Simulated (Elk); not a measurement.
Structure from Materials Project entry mp-10879 (possibly hypothetical), not relaxed further.

A run on CeAl: DFT, AM05, all-electron APW+lo, Dirac cores, scalar-relativistic bands (Elk 11.2.3 with local patches). The input:

```
tasks
  0
  110
  115
  15

xctype
  30

rgkmax
  8.0

gmaxvr
  16.0

lmaxapw
  10

lmaxo
  7

lmaxi
  3

nrmtscf
  2.0

nempty
  8

epspot
  1e-06

epsengy
  1e-05

maxscl
  120

hmaxvr
  6.0

lradstp
  4

swidth
  0.001

reducebf
  0.5

spinpol
  .true.

tforce
  .true.

sppath
  './'

avec
  6.94164246743 0.00000000000 0.00000000000
  0.00000000000 6.94164246743 0.00000000000
  0.00000000000 0.00000000000 6.94164246743

atoms
  2
  'Ce.in'
  1
  0.500000000000 0.500000000000 0.500000000000   0.000 0.000 -0.500
  'Al.in'
  1
  0.000000000000 0.000000000000 0.000000000000   0.000 0.000 0.000

ngridk
  8 8 8
```

Sphere radii set in the species files: Al 2.20, Ce 2.80 bohr.

Messages:

```
Error(init0): requested spin-polarised run with spin-unpolarised
 exchange-correlation functional
```

Problem. Can this result be used?

Solution. No result was made: Error(init0): requested spin-polarised run with spin-unpolarised exchange-correlation functional.

Timing: the Elk run behind this (2 atoms in its input) lasted 0.03 s of wall time on one thread (processor not recorded).
